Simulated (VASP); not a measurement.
# AlP: terms of the propagated Hamiltonian

AlP, F-43m (no. 216), 2 atoms in the cell. PBE, TDDFT by time evolution; PAW potentials P_GW, Al_GW (PBE set).

## Input

INCAR.step1:
```
PREC = Accurate ; ENCUT = 260
ISMEAR = 0 ; SIGMA = 0.02
EDIFF = 1E-8 ; LASPH = T
KPAR = 4 ; LWAVE = F
LCHARG = F ; LEPSILON = T
LRPA = T
```

INCAR.step2:
```
PREC = Accurate ; ENCUT = 260
ISMEAR = 0 ; SIGMA = 0.02
EDIFF = 1E-7 ; LASPH = T
KPAR = 4 ; LWAVE = T
LCHARG = F ; LOPTICS = T
ALGO = Normal ; NBANDS = 16
NEDOS = 2000 ; CSHIFT = 0.1
GGA = PE
```

INCAR.step3:
```
PREC = Accurate ; ENCUT = 260
ISMEAR = 0 ; SIGMA = 0.02
LASPH = T ; KPAR = 4
LWAVE = F ; LCHARG = F
ALGO = TIMEEV ; NBANDS = 16
NBANDSO = 4 ; NBANDSV = 8
IEPSILON = 1 ; NELM = 1000
CSHIFT = 0.2 ; OMEGAMAX = 20
LHARTREE = T ; LADDER = F
LFXC = T ; ISTART = 1
GGA = PE
```

INCAR.step4, as INCAR.step3 but for:
```
- LHARTREE = T
- LFXC = T
+ LHARTREE = F
+ LFXC = F
```

INCAR.step5, as INCAR.step4 but for:
```
- LHARTREE = F
+ LHARTREE = T
```

INCAR.step6, as INCAR.step5 but for:
```
- NELM = 1000
- CSHIFT = 0.2
- LFXC = F
+ NELM = 2000
+ CSHIFT = 0.1
+ LFXC = T
```

INCAR.step7, as INCAR.step6 but for:
```
- NELM = 2000
- CSHIFT = 0.1
- LADDER = F
- LFXC = T
+ NELM = 1000
+ CSHIFT = 0.2
+ LADDER = T
+ LFXC = F
+ LHFCALC = T
+ LMODELHF = T
+ AEXX = 0.1299
+ HFSCREEN = 1.24
```

KPOINTS.step1:
```
k-points
0
Gamma
  8 8 8
```

KPOINTS.step2:
```
k-points
0
Gamma
  3 3 3
```

POSCAR:
```
AlP
1.0
    0.0000000000      2.7255000000      2.7255000000
    2.7255000000      0.0000000000      2.7255000000
    2.7255000000      2.7255000000      0.0000000000
P Al
1 1
Direct
    0.7500000000      0.7500000000      0.7500000000
    0.0000000000      0.0000000000      0.0000000000
```

Commands (each step's output is kept before the next begins):
```
cat potpaw_PBE.64/P_GW/POTCAR potpaw_PBE.64/Al_GW/POTCAR > POTCAR
cp INCAR.step1 INCAR
cp KPOINTS.step1 KPOINTS
mpirun -np 4 vasp_std > vasp.out
rm WAVECAR CHG
cp INCAR.step2 INCAR
cp KPOINTS.step2 KPOINTS
mpirun -np 4 vasp_std > vasp.out
cp INCAR.step3 INCAR
mpirun -np 4 vasp_std > vasp.out
cp INCAR.step4 INCAR
mpirun -np 4 vasp_std > vasp.out
cp INCAR.step5 INCAR
mpirun -np 4 vasp_std > vasp.out
cp INCAR.step6 INCAR
mpirun -np 4 vasp_std > vasp.out
cp INCAR.step7 INCAR
mpirun -np 4 vasp_std > vasp.out
```

## Result

- Direct gap on the mesh (eV): 3.32
- Gap on the mesh (eV): 2.15
- Bands: 16

One ground state, settings moved in the last step alone:

| Settings | ε at zero frequency | Time (s) |
|---|---|---|
| LOPTICS | 16.34 | 3 |
| LHARTREE and LFXC on | 15.44 | 146 |
| LHARTREE and LFXC off (independent particles) | 16.28 | 4 |
| LHARTREE on alone, with the same result (the density and its full potential are propagated either way) | 15.44 | 141 |
| LHARTREE and LFXC on, CSHIFT 0.1 and more steps | 15.42 | 259 |
| model screening (ladder) | 15.89 | 566 |

AEXX = 0.1299 is one over the ε of the first step (7.7), and HFSCREEN = 1.24 comes from a published table.

Limits: The 3×3×3 mesh is coarse for a spectrum: peaks stand apart that a denser mesh merges, and ε at zero frequency comes out too high; the pairs hold 4 valence and 8 conduction bands, and what lies beyond is missing from ε.

VASP 6.6.1 took 1139 s on 4 cores (Intel Xeon Platinum 8259CL @ 2.50GHz (Skylake/Cascade Lake)), a shared host.
